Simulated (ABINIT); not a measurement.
HgS, 2 atoms in the cell. Symmetry: Fm-3m, No. 225, cubic system. The conventional cell has a = 5.582 Å, b = 5.582 Å, c = 5.582 Å, α = 90.00°, β = 90.00°, γ = 90.00°. Around Hg (site symmetry m-3m) lie 6 S at 2.79 Å. Around S (site symmetry m-3m) lie 6 Hg at 2.79 Å. Measurements of this composition are mostly on another form, of space group No. 152.

| Item | Value |
| --- | --- |
| Program | ABINIT 10.8.3 (patched build) |
| Task | band structure |
| Functional | PBE |
| Potentials or basis | JTH PAW PBE v2.0 |
| Cutoff | 544 eV |
| k mesh | 8 × 8 × 8 |
| Occupations | fermi-dirac, width 0.05 eV |
| Spin | no spin polarisation |
| Fine-grid cutoff | 1088.46 eV |
| Exchange and correlation inside the PAW spheres | full angular mesh (pawxcdev 0, this build's default; the released program takes 1) |

Potentials or basis: JTH PAW PBE v2.0.

Run with:

```console
$ abinit run.abi > log 2>&1
```

Hardware: 1 thread of Arm Neoverse N1, on a shared host.

Q: Estimate the wall time of this run.

A: It took 2.4 min on 1 thread of Arm Neoverse N1, on a shared host, peak memory 0.13 GiB. Counts: scf iterations 18, mpi ranks 1, k points 29, bands 13, plane waves 1283.
